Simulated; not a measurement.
The cell is COD entry 9008622, as deposited and not checked against the literature; nothing was relaxed. The listed cell was then made from it by scaling, straining or moving an atom.

An input for CsH: DFT, PBEsol, all-electron LAPW, scalar-relativistic.

Command: `dft run input.yaml --threads 1 --pin off --max-ram 3072MiB --backend cpu --events-out ev --progress --plain --runs-dir out` The run took 3.8 s on 1 thread of Intel(R) Xeon(R) 6975P-C (Granite Rapids), on a shared host, peak memory 0.29 GiB.

```yaml
crystal:
  lattice:
    - [0.0, 3.12424, 3.188]
    - [3.12424, 0.0, 3.188]
    - [3.12424, 3.12424, 0.0]
  atoms:
    - { symbol: Cs, position: [0.0, 0.0, 0.0] }
    - { symbol: H, position: [0.5, 0.5, 0.5] }
kpoints:
  mp_grid: { grid: [8, 8, 8] }
  band_path:
    path:
      - [0.0, 0.0, 0.0]
      - [0.0, 0.5, 0.5]
      - [0.25, 0.75, 0.5]
      - [0.0, 0.5, 0.0]
      - [0.0, 0.0, 0.0]
      - [0.5, 0.5, 0.0]
      - [0.37005, 0.62995, 0.0]
      - [-0.37005, 0.37005, 0.0]
      - [0.0, 0.0, 0.0]
    npoints: 5
scf:
  occupations: { method: fermi_dirac, width: 0.03 }
hamiltonian:
  xc: pbesol
  pseudopotentials: { kind: all_electron, lapw: { basis_error: 0.0005 } }
output:
  forces: true
  stress: true
  eigenvalues: true
```

The results part of the log:

```
SCF 1 converged in 6 iterations: F = -211816.612740 eV  dr2 = 7.54e-8
NSCF: frozen V_eff on 41 k-points
SCF converged after 6 iterations
Free energy (F): -211816.612740 eV
Harris-Foulkes:  -211816.612740 eV  (|F-HF|=2.44e-7)
Internal energy: -211816.612740 eV  (E = F + TS)
E sigma→0 (E₀):  -211816.612740 eV
Fermi energy:    6.614020 eV
--- Per-component energies (eV) ---
  E_band       = -1984.146810
  E_kinetic    = 225158.138162
  E_xc         = -5164.488774
  E_electrostatic = -431810.262128  (all electrons and nuclei)
  E_smearing   = -0.000000  (= −TS)
  E_closure    = 0.000000  (closes the sum)
  E_atoms      = -211811.923902  (free atoms, spherical and without spin; not in F)
  Σ components = -211816.612740   (vs F -211816.612740, Δ=0.00e0)
  Basis errors (estimates in eV, not in F): energy 1.9e-4 per atom: plane waves 1.8e-4 (1.4e-4 summed), levels above the bands 1.8e-77, relativity 1.0e-9, radial functions 1.0e-5, core shells 5.9e-12; eigenvalues (radial functions only) 1.0e-4; not estimated: angular momenta, meshes, grids; target (lapw.basis_error) 5.0e-4; muffin-tin radii H 1.252 Å, Cs 1.872 Å
--- Forces (eV/Å), atoms counted from 1 ---
  atom   1  Cs     0.00000000    -0.00000000    -0.00000000
  atom   2  H     -0.00000000    -0.00000000    -0.00000000
  max |Σ_I F_I| component: 4.44e-31 eV/Å
--- Stress (GPa, compression-positive) ---
       -0.014646       0.000000      -0.000000
        0.000000      -0.014646      -0.000000
       -0.000000      -0.000000      -0.450481
  P = ⅓ Tr σ = -0.1599 GPa (-1.599 kbar)
--- Band table (eV; the first three rows and the last of 59) ---
  k-point 0: bands = ["-208.8613", "-149.4896", "-149.4867", "-149.4867", "-63.1544", "-63.1544", "-63.1520", "-63.1508", "-63.1474", "-15.8947", "-2.3024", "-2.2818", "-2.2818", "3.7022", "10.6307", "10.7359", "10.7359", "11.4782"]
  k-point 1: bands = ["-208.8613", "-149.4896", "-149.4867", "-149.4867", "-63.1544", "-63.1544", "-63.1520", "-63.1508", "-63.1474", "-15.8815", "-2.4515", "-2.3128", "-2.2958", "3.9627", "10.1682", "10.7694", "10.8556", "11.2571"]
  k-point 2: bands = ["-208.8613", "-149.4896", "-149.4867", "-149.4867", "-63.1544", "-63.1544", "-63.1520", "-63.1508", "-63.1474", "-15.8491", "-2.8055", "-2.3548", "-2.3291", "4.5801", "9.0572", "10.6508", "10.7948", "11.4014"]
  k-point 58: bands = ["-208.8613", "-149.4896", "-149.4867", "-149.4867", "-63.1543", "-63.1543", "-63.1521", "-63.1508", "-63.1474", "-15.7781", "-3.1093", "-2.5725", "-2.5725", "4.2748", "8.5764", "11.0876", "13.7393", "13.7686"]
```
